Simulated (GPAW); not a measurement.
# RbAu (Pm-3m) in GPAW: convergence with convergence criteria

Aim: find how far convergence criteria must go before the results for RbAu settle, at RPBE. This setting moves, with any that are tied to it; all else stays.

All numbers are computed with GPAW 26.7.0; they aren't measurements. Logs are shortened: lines on timing, memory, paths and dates and some standing lists are left out, and cuts for length are marked. The log counts tension as positive stress, the text compression.

### 1 Starting point

It takes space group Pm-3m (No. 221, cubic). Conventional cell: a = 4.098 Å, b = 4.098 Å, c = 4.098 Å, α = 90.00°, β = 90.00°, γ = 90.00°. Au (site symmetry m-3m) has 8 Rb at 3.55 Å as nearest neighbours. Rb (site symmetry m-3m) is surrounded by 8 Au at 3.55 Å.

### 2 With convergence criteria density=0.001 energy=0.01 eigenstates=0.0001

The input, run.py:

```python
from ase.dft.bandgap import bandgap
from ase.io import read, write
from ase.units import GPa
from gpaw import GPAW, PW

atoms = read('RbAu.xyz')

calc = GPAW(mode=PW(600),
            xc='RPBE',
            kpts={'size': (7, 7, 7), 'gamma': True},
            occupations={'name': 'fermi-dirac', 'width': 0.05},
            nbands=20,
            convergence={'density': 0.001, 'energy': 0.01, 'eigenstates': 0.0001},
            maxiter=100,
            txt='gpaw.txt')
atoms.calc = calc
energy = atoms.get_potential_energy()
forces = atoms.get_forces()
stress = atoms.get_stress()
calc.write('gs.gpw')
write('result.traj', atoms)
print(f'Energy: {energy:.6f} eV')
print('Forces (eV/A):')
print(forces.round(4))
print('Stress (GPa):', (stress / GPa).round(3))
print('Fermi level:', round(calc.get_fermi_level(), 4), 'eV')
print(f'Gap: {bandgap(calc)[0]:.4f} eV, direct: {bandgap(calc, direct=True)[0]:.4f} eV')
```

The input, RbAu.xyz:

```xyz
2
Lattice="4.0980000000 0.0000000000 0.0000000000 0.0000000000 4.0980000000 0.0000000000 0.0000000000 0.0000000000 4.0980000000" Properties=species:S:1:pos:R:3 pbc="T T T"
Au     0.0000000000      0.0000000000      0.0000000000
Rb     2.0490000000      2.0490000000      2.0490000000
```

Potentials or basis: the program's PAW data sets (release 1.2.1) made for this functional, pw.

The run is started by

```bash
$ OMP_NUM_THREADS=1 python run.py
```

Run time: 12 s. Hardware: 1 thread of Arm Neoverse V1, shared host; peak memory 0.16 GiB.

What came out:

```yaml
Free_energy: -4.0140 eV
Pressure: 2.8 GPa
Band_gap_on_the_k_mesh: 1.16 eV, indirect (least direct gap 2.36 eV)
```

### 3 With convergence criteria default

run.py, as its differences from that of step 2:

```diff
@@ -12,3 +12,2 @@
             nbands=20,
-            convergence={'density': 0.001, 'energy': 0.01, 'eigenstates': 0.0001},
             maxiter=100,
```

RbAu.xyz is that of step 2.

Potentials or basis: the program's PAW data sets (release 1.2.1) made for this functional, pw.

The run is started by

```bash
$ OMP_NUM_THREADS=1 python run.py
```

Wall time 15 s (1 thread of Arm Neoverse V1, shared host); peak memory 0.16 GiB.

Results (log left out):

* Free energy: -4.0140 eV
* Pressure: 2.8 GPa
* Band gap on the k mesh: 1.16 eV, indirect (least direct gap 2.36 eV)

### 4 With convergence criteria density=1e-05 energy=1e-05

run.py, as its differences from that of step 3:

```diff
@@ -12,2 +12,3 @@
             nbands=20,
+            convergence={'density': 1e-05, 'energy': 1e-05},
             maxiter=100,
```

RbAu.xyz is that of step 3.

The run is started by

```bash
$ OMP_NUM_THREADS=1 python run.py
```

Run time: 17 s. Hardware: 1 thread of Arm Neoverse V1, shared host; peak memory 0.16 GiB.

It converged, with:

```
Free energy            : -4.0140 eV
Pressure               : 2.8 GPa
Band gap on the k mesh : 1.16 eV, indirect (least direct gap 2.36 eV)
```

### 5 With convergence criteria density=1e-05 forces=0.0001

run.py, as its differences from that of step 4:

```diff
@@ -12,3 +12,3 @@
             nbands=20,
-            convergence={'density': 1e-05, 'energy': 1e-05},
+            convergence={'density': 1e-05, 'forces': 0.0001},
             maxiter=100,
```

RbAu.xyz is that of step 4.

The run is started by

```bash
$ OMP_NUM_THREADS=1 python run.py
```

It took 17 s on 1 thread of Arm Neoverse V1, shared host; peak memory 0.16 GiB.

The run converged. Its results:

```
Free energy            : -4.0140 eV
Pressure               : 2.8 GPa
Band gap on the k mesh : 1.16 eV, indirect (least direct gap 2.36 eV)
```

### 6 With convergence criteria density=1e-06 energy=1e-06 eigenstates=1e-10

run.py, as its differences from that of step 5:

```diff
@@ -12,3 +12,3 @@
             nbands=20,
-            convergence={'density': 1e-05, 'forces': 0.0001},
+            convergence={'density': 1e-06, 'energy': 1e-06, 'eigenstates': 1e-10},
             maxiter=100,
```

RbAu.xyz is that of step 5.

Potentials or basis: the program's PAW data sets (release 1.2.1) made for this functional, pw.

The run is started by

```bash
$ OMP_NUM_THREADS=1 python run.py
```

gpaw.txt:

```text
__  _  _
 | _ |_)|_||  |
 |__||  | ||/\| - 26.7.0

Input parameters:
  mode=PW(ecut=600.0),
  convergence={'density': 1e-06, 'energy': 1e-06, 'eigenstates': 1e-10},
  kpts=MonkhorstPack(size=(7, 7, 7), gamma=True),
  maxiter=100,
  nbands=20,
  occupations=Occupations(name='fermi-dirac', width=0.05),
  xc=XC(name='RPBE')

Diagonalizing LCAO Hamiltonian
Converting LCAO to pw mode
    .---------.
   /|         |
  / |         |
 *  |         |
 |  |  Rb     |
 |  .---------.
 | /         /
 |/         /
 Au--------*

Atoms  # Å, Bohr magnetons
|   | symbol |        x |        y |        z |    initial magnetic moments |
|---|--------|----------|----------|----------|-----------------------------|
| 0 |     Au | 0.000000 | 0.000000 | 0.000000 | ( 0.0000,  0.0000,  0.0000) |
| 1 |     Rb | 2.049000 | 2.049000 | 2.049000 | ( 0.0000,  0.0000,  0.0000) |

Unit cell  # Å
| periodic |        x |        y |        z |  lengths |    angles |
|----------|----------|----------|----------|----------|-----------|
|      yes | 4.098000 | 0.000000 | 0.000000 | 4.098000 | 90.000000 |
|      yes | 0.000000 | 4.098000 | 0.000000 | 4.098000 | 90.000000 |
|      yes | 0.000000 | 0.000000 | 4.098000 | 4.098000 | 90.000000 |

Number of symmetries: 48
Symmetry operations  # r_c * U_cc + t_c -> r_c
|    | kind |            matrix            |
|----|------|------------------------------|
|  0 |  E   |  1, 0, 0,  0, 1, 0,  0, 0, 1 |
|  1 |  σ   |  1, 0, 0,  0, 1, 0,  0, 0,-1 |
|  2 |  σ   |  1, 0, 0,  0, 0, 1,  0, 1, 0 |
|  3 |  C4  |  1, 0, 0,  0, 0, 1,  0,-1, 0 |
|  4 |  C4  |  1, 0, 0,  0, 0,-1,  0, 1, 0 |
|  5 |  σ   |  1, 0, 0,  0, 0,-1,  0,-1, 0 |
|  6 |  σ   |  1, 0, 0,  0,-1, 0,  0, 0, 1 |
|  7 |  C2  |  1, 0, 0,  0,-1, 0,  0, 0,-1 |
|  8 |  σ   |  0, 1, 0,  1, 0, 0,  0, 0, 1 |
|  9 |  C2  |  0, 1, 0,  1, 0, 0,  0, 0,-1 |
| 10 |  C3  |  0, 1, 0,  0, 0, 1,  1, 0, 0 |
| 11 |  S6  |  0, 1, 0,  0, 0, 1, -1, 0, 0 |
| 12 |  S6  |  0, 1, 0,  0, 0,-1,  1, 0, 0 |
| 13 |  C3  |  0, 1, 0,  0, 0,-1, -1, 0, 0 |
| 14 |  C4  |  0, 1, 0, -1, 0, 0,  0, 0, 1 |
| 15 |  S4  |  0, 1, 0, -1, 0, 0,  0, 0,-1 |
| 16 |  C3  |  0, 0, 1,  1, 0, 0,  0, 1, 0 |
| 17 |  S6  |  0, 0, 1,  1, 0, 0,  0,-1, 0 |
| 18 |  σ   |  0, 0, 1,  0, 1, 0,  1, 0, 0 |
| 19 |  C4  |  0, 0, 1,  0, 1, 0, -1, 0, 0 |
| 20 |  C2  |  0, 0, 1,  0,-1, 0,  1, 0, 0 |
| 21 |  S4  |  0, 0, 1,  0,-1, 0, -1, 0, 0 |
| 22 |  S6  |  0, 0, 1, -1, 0, 0,  0, 1, 0 |
| 23 |  C3  |  0, 0, 1, -1, 0, 0,  0,-1, 0 |
| 24 |  S6  |  0, 0,-1,  1, 0, 0,  0, 1, 0 |
| 25 |  C3  |  0, 0,-1,  1, 0, 0,  0,-1, 0 |
| 26 |  C4  |  0, 0,-1,  0, 1, 0,  1, 0, 0 |
| 27 |  σ   |  0, 0,-1,  0, 1, 0, -1, 0, 0 |
| 28 |  S4  |  0, 0,-1,  0,-1, 0,  1, 0, 0 |
| 29 |  C2  |  0, 0,-1,  0,-1, 0, -1, 0, 0 |
| 30 |  C3  |  0, 0,-1, -1, 0, 0,  0, 1, 0 |
| 31 |  S6  |  0, 0,-1, -1, 0, 0,  0,-1, 0 |
| 32 |  C4  |  0,-1, 0,  1, 0, 0,  0, 0, 1 |
| 33 |  S4  |  0,-1, 0,  1, 0, 0,  0, 0,-1 |
| 34 |  S6  |  0,-1, 0,  0, 0, 1,  1, 0, 0 |
| 35 |  C3  |  0,-1, 0,  0, 0, 1, -1, 0, 0 |
| 36 |  C3  |  0,-1, 0,  0, 0,-1,  1, 0, 0 |
| 37 |  S6  |  0,-1, 0,  0, 0,-1, -1, 0, 0 |
| 38 |  σ   |  0,-1, 0, -1, 0, 0,  0, 0, 1 |
| 39 |  C2  |  0,-1, 0, -1, 0, 0,  0, 0,-1 |
| 40 |  σ   | -1, 0, 0,  0, 1, 0,  0, 0, 1 |
| 41 |  C2  | -1, 0, 0,  0, 1, 0,  0, 0,-1 |
| 42 |  C2  | -1, 0, 0,  0, 0, 1,  0, 1, 0 |
| 43 |  S4  | -1, 0, 0,  0, 0, 1,  0,-1, 0 |
| 44 |  S4  | -1, 0, 0,  0, 0,-1,  0, 1, 0 |
| 45 |  C2  | -1, 0, 0,  0, 0,-1,  0,-1, 0 |
| 46 |  C2  | -1, 0, 0,  0,-1, 0,  0, 0, 1 |
| 47 |  i   | -1, 0, 0,  0,-1, 0,  0, 0,-1 |

BZ-sampling:
  Number of BZ points: 343
  Number of IBZ points: 20

  Monkhorst-Pack size: [7, 7, 7]
  Monkhorst-Pack shift: [0, 0, 0]

K-points  # in reciprocal-cell coordinates
|     |                                coordinates |     weight |
|-----|--------------------------------------------|------------|
|   0 | (  0.00000000,   0.00000000,   0.00000000) | 0.00291545 |
|   1 | (  0.14285714,   0.00000000,   0.00000000) | 0.01749271 |
|   2 | (  0.14285714,   0.14285714,   0.00000000) | 0.03498542 |
|   3 | (  0.14285714,   0.14285714,   0.14285714) | 0.02332362 |
|   4 | (  0.28571429,   0.00000000,   0.00000000) | 0.01749271 |
|   5 | (  0.28571429,   0.14285714,   0.00000000) | 0.06997085 |
|   6 | (  0.28571429,   0.14285714,   0.14285714) | 0.06997085 |
|   7 | (  0.28571429,   0.28571429,   0.00000000) | 0.03498542 |
|   8 | (  0.28571429,   0.28571429,   0.14285714) | 0.06997085 |
|   9 | (  0.28571429,   0.28571429,   0.28571429) | 0.02332362 |
| ... |                                            |            |
|  19 | (  0.42857143,   0.42857143,   0.42857143) | 0.02332362 |

Plane wave coefficients: 2308
Cutoff: 600.0 eV

Spin-components: 1 (collinear spins)
Bands:           20
Projectors:      11
Spin-degeneracy: 2
Datatype:        complex128

Parallelization:
  kpt:    1
  domain: 1
  band:   1

Density:
  Valence electrons: 20.0
  Components: 1
  Grid points: [24 24 24]
  Charge: 0.0  # |e|

Potential:
  Grid points: [24 24 24]

species:
  Au:
    name:    Gold
    Z:       79.0
    valence: 11
    core:    68
    charge:  0.0  # [|e|]
    compensation charges:
      type: gauss
      rc: 0.42  # [Å]
      lmax: 2
    cutoffs:
      filter: 2.33  # [Å]
      core: 2.81  # [Å]
    projectors
    | kind |    occ | energy [eV] | rcut [Å] |
    |------|--------|-------------|----------|
    |   6s |  1.000 |      -5.611 |    1.323 |
    |   6p |  0.000 |      -0.793 |    1.323 |
    |   5d | 10.000 |      -6.824 |    1.323 |
    |    s |        |      21.600 |    1.323 |
    |    p |        |      26.419 |    1.323 |
    |    d |        |      20.388 |    1.323 |

    Using partial waves for Au as LCAO basis

  Rb:
    name:    Rubidium
    Z:       37.0
    valence: 9
    core:    28
    charge:  0.0  # [|e|]
    compensation charges:
      type: gauss
      rc: 0.38  # [Å]
      lmax: 2
    cutoffs:
      filter: 2.43  # [Å]
      core: 1.99  # [Å]
    projectors
    | kind |    occ | energy [eV] | rcut [Å] |
    |------|--------|-------------|----------|
    |   4s |  2.000 |     -31.890 |    1.376 |
    |   5s |  1.000 |      -2.175 |    1.376 |
    |   4p |  6.000 |     -15.988 |    1.270 |
    |    p |        |      11.223 |    1.270 |
    |    d |        |       0.000 |    1.217 |

    Using partial waves for Rb as LCAO basis

Reference energy: -597723.204747  # eV

eigensolver:
  PPCG
  Converge bands: occupied
  niter=2

density mixing:
  MSR1-Mixer
  Pratt-step length: 0.05
  Maximum mixing coefficient: 0.75
  Old densities: 10
  SVD Regularization: 0.005
  Good broyden scale: 1.0
  Trust region scale: 1.0
  Backstep threshold: 4.0
  History deletion threshold: 6.0
  Fourier metric: weight=20.0, sigma=0.015

occupation numbers:
  Fermi-Dirac:
    width: 0.0500  # eV

poisson solver:
  ecut: 4800.0  # eV

xc functional:
  name: RPBE with 2 nearest neighbor stencil

convergence criteria:
- Maximum integral of absolute [dens]ity change: 1e-06 electrons / valence electron
- Maximum [total energy] change in last 3 cyles: 1e-06 eV / valence electron
- Maximum integral of absolute [eigenst]ate change: 1e-10 eV^2 / valence electron
maximum number of iterations: 100

SCF iterations
|iter     | |      energy | eigst |  dens |
|---------|-|-------------|-------|-------|
|iter:   1| |   -4.202001 | -0.49 |       |
|iter:   2| |   -4.170369 | -2.84 | -1.29 |
|iter:   3| |   -4.013443 | -2.21 | -1.32 |
|iter:   4| |   -4.012970 | -3.60 | -1.94 |
|iter:   5| |   -4.013795 | -4.10 | -2.22 |
|iter:   6| |   -4.013992 | -4.70 | -2.81 |
|iter:   7| |   -4.014035 | -5.94 | -3.34 |
|iter:   8| |   -4.014036 | -6.87 | -4.19 |
|iter:   9| |   -4.014036c| -8.04 | -4.71 |
|iter:  10| |   -4.014036c| -9.76 | -5.63 |
|iter:  11| |   -4.014036c|-10.13c| -6.18c|

Converged in 11 steps
Energy contributions relative to reference atoms: (reference = -597723.204747)

Energy contributions:
  Kinetic:          -2.755762
  Coulomb:           2.005908
  Zero:              0.070520
  External:          0.000000
  Xc:               -3.334702
  Entropy:          -0.000000
  Spinorbit:         0.000000
  ----------------------------
  Free energy:      -4.014037
  Extrapolated:     -4.014036

dipole moment: (-14.157683, -14.157683, -14.157683)  # |e|*Ang

Fermi level: 3.959
Eigenvalues  # (at kpt = [0.000, 0.000, 0.000])
| band index |      eig [eV] | occ [0-2] |
|------------|---------------|-----------|
|          0 |       -23.296 |     2.000 |
|        ... |               |           |
|          2 |        -7.298 |     2.000 |
|          3 |        -7.298 |     2.000 |
|          4 |         0.001 |     2.000 |
|          5 |         0.774 |     2.000 |
|          6 |         0.774 |     2.000 |
|          7 |         1.268 |     2.000 |
[... 8 lines left out ...]
|         16 |        12.692 |     0.000 |
|         17 |        12.692 |     0.000 |
|        ... |               |           |
|         19 |        17.746 |     0.000 |

Gap: 1.161 eV
Transition (v -> c):
  (s=0, k=19, n=9, [0.43, 0.43, 0.43]) -> (s=0, k=10, n=10, [0.43, 0.00, 0.00])
Direct/indirect transitions are different
Direct gap: 2.362 eV
Transition at: (s=0, k=19, n=9, [0.43, 0.43, 0.43])

Forces  # eV/Ang
|        x |        y |        z |
|----------|----------|----------|
| -0.00000 | -0.00000 | -0.00000 |  # Au   0
| -0.00000 | -0.00000 |  0.00000 |  # Rb   1

Stress tensor  # eV/Ang^3
|         x |         y |         z |
|-----------|-----------|-----------|
| -0.017526 |  0.000000 |  0.000000 |
|  0.000000 | -0.017526 |  0.000000 |
|  0.000000 |  0.000000 | -0.017526 |

# Writing to gs.gpw (mode='')
```

stdout:

```text
Energy: -4.014036 eV
Forces (eV/A):
[[-0. -0. -0.]
 [-0. -0.  0.]]
Stress (GPa): [-2.808 -2.808 -2.808  0.     0.     0.   ]
Fermi level: 3.9587 eV
Gap: 1.1613 eV, direct: 2.3621 eV
```

It took 18 s on 1 thread of Arm Neoverse V1, shared host; peak memory 0.16 GiB.

What came out:

* Free energy: -4.0140 eV
* Pressure: 2.8 GPa
* Band gap on the k mesh: 1.16 eV, indirect (least direct gap 2.36 eV)

### 7 Result

```csv
convergence criteria,"energy less the tightest run, at zero smearing (meV/atom)",SCF cycles,CPU time (s),peak memory (GiB)
density=0.001 energy=0.01 eigenstates=0.0001,0.00,7,12,0.16
default,0.00,9,15,0.16
density=1e-05 energy=1e-05,0.00,10,17,0.16
density=1e-05 forces=0.0001,0.00,11,17,0.16
density=1e-06 energy=1e-06 eigenstates=1e-10,0.00,11,18,0.16
```

Against the tightest run, the energy stays within 1 meV/atom from density=0.001 energy=0.01 eigenstates=0.0001 on. The tightest run that finished is the yardstick and may itself not be fully converged.

Caveats: with these Cu and Au data sets, volumes or pressures lay over 1.5 % or 2 GPa off other programs in two to four cells of ten; spin-orbit coupling is left out, which moves the levels of the heavy elements; an odd mesh through Γ misses points on the zone boundary, where band edges often lie.
